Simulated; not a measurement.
Two runs on ScAl

Structure from Materials Project entry mp-999206 (possibly hypothetical), not relaxed further. The listed cell was then made from it by scaling, straining or moving an atom.

First run: DFT, r2SCAN, all-electron LAPW, scalar-relativistic.

Command: `dft run input.yaml --threads 1 --pin off --max-ram 4096MiB --backend cpu --events-out ev --progress --plain --runs-dir out` The run took 67 s on 1 thread of Arm Neoverse V2, on a shared host, peak memory 0.86 GiB.

```yaml
crystal:
  lattice:
    - [2.1341602942, -5.1792613963, 0.0]
    - [2.1341602942, 5.1792613963, 0.0]
    - [0.0, 0.0, 3.7203223465]
  atoms:
    - { symbol: Sc, position: [0.864681, 0.135319, 0.75] }
    - { symbol: Sc, position: [0.135319, 0.864681, 0.25] }
    - { symbol: Al, position: [0.584505, 0.415495, 0.75] }
    - { symbol: Al, position: [0.415495, 0.584505, 0.25] }
kpoints:
  mp_grid: { grid: [10, 10, 11] }
scf:
  occupations: { method: fermi_dirac, width: 0.05 }
hamiltonian:
  xc: r2scan
  pseudopotentials: { kind: all_electron, lapw: { basis_error: 0.001 } }
output:
  forces: true
  stress: true
  eigenvalues: true
```

Result: converged; pressure 2.71 GPa; largest force 0.049 eV/Å; no gap on the k mesh; 9 SCF iterations.

The input is then changed:

```diff
@@ -16,4 +16,5 @@
   xc: r2scan
   pseudopotentials: { kind: all_electron, lapw: { basis_error: 0.001 } }
+  dispersion: d3bjatm
 output:
   forces: true
```

Question: Predict the outcome of the changed run.

Answer: It converged; pressure 1.70 GPa; largest force 0.050 eV/Å; no gap on the k mesh; 9 SCF iterations.
